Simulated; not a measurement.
SnTe$_{2}$Pb on a mismatched substrate

These are results of an electronic-structure code, DFT PBE, scalar-relativistic, plane waves, PAW, not measurements. (420 eV cutoff, 8×8×6 k-mesh, Gaussian smearing of 0.01 eV, no spin polarisation)

Reference structure (relaxed):

```
Sn Te Pb
1.0
     4.59313    0.00000    0.00000
     0.00000    4.59313    0.00000
     0.00000    0.00000    6.49331
Sn Te Pb
1 2 1
Direct
  0.50000 0.50000 0.50000
  0.00000 0.00000 0.50000
  0.50000 0.50000 0.00000
  0.00000 0.00000 0.00000
```

The a-b plane is strained alike in both directions, as on a substrate, while c and the atoms relax within the symmetry that the strain leaves. Stress is positive in compression; energies are free energies at the smearing used, per atom.

Spin–orbit coupling is left out, which can shift energies with elements as heavy as these.

```tsv
strain (%)	c (Å)	σ in plane (GPa)	ΔE (meV/atom)
-6.0	6.5273	10.19	109.71
-4.0	6.5160	5.89	44.88
-2.0	6.5050	2.59	10.45
+0.0	6.4933	-0.01	0.00
+2.0	6.4813	-1.99	9.04
+4.0	6.4691	-3.47	33.37
+6.0	6.4555	-4.55	69.51
```

Q: Get the biaxial modulus twice, from the stresses and from the energies of the innermost pair.

A: From stress: M = −Δσ/Δε = (2.59 − (-1.99)) / 0.040 = 114 GPa. Two in-plane directions each store σε/2, so the energy density is Mε²: M = (mean ΔE)/(V ε²) = 9.74 meV / (34.247 Å³ × 0.020²) × 0.16022 GPa Å³/meV = 114 GPa. The two agree.

Q: How well does Mε², with M from the stresses, predict the outermost points?

A: 88.0 meV predicted against 109.7 computed at -6.0 %; 88.0 meV predicted against 69.5 computed at +6.0 %. Compression costs more than stretching, the usual sign of bonds that stiffen as they shorten.

Q: How does c respond, and up to what thickness can a film with 1 % or 2 % misfit stay coherent on a thick substrate?

A: c answers with ε_c = −0.09 ε. In an isotropic solid that ratio is 2ν/(1 − ν), so ν = r/(2 + r) = 0.04. A film of thickness h stores Mε²h per area, 11.4 mJ/m² per nm at 1 %. The Matthews–Blakeslee balance for pure edge misfit dislocations, h = b/(8πf(1 + ν)) × (ln(h/b) + 1), with b taken as the in-plane vector a = 4.59 Å, solved by iteration, gives 6.4 nm at f = 1 % and 2.3 nm at 2 %. This is an isotropic estimate in which the moduli cancel; the real Burgers vector, glide system, anisotropy and slow kinetics can shift it by a factor of a few, mostly upward.

Cost: 7 runs of about 8.3 core-minutes in all, on AMD EPYC 7R43 (Zen 3) (shared hosts).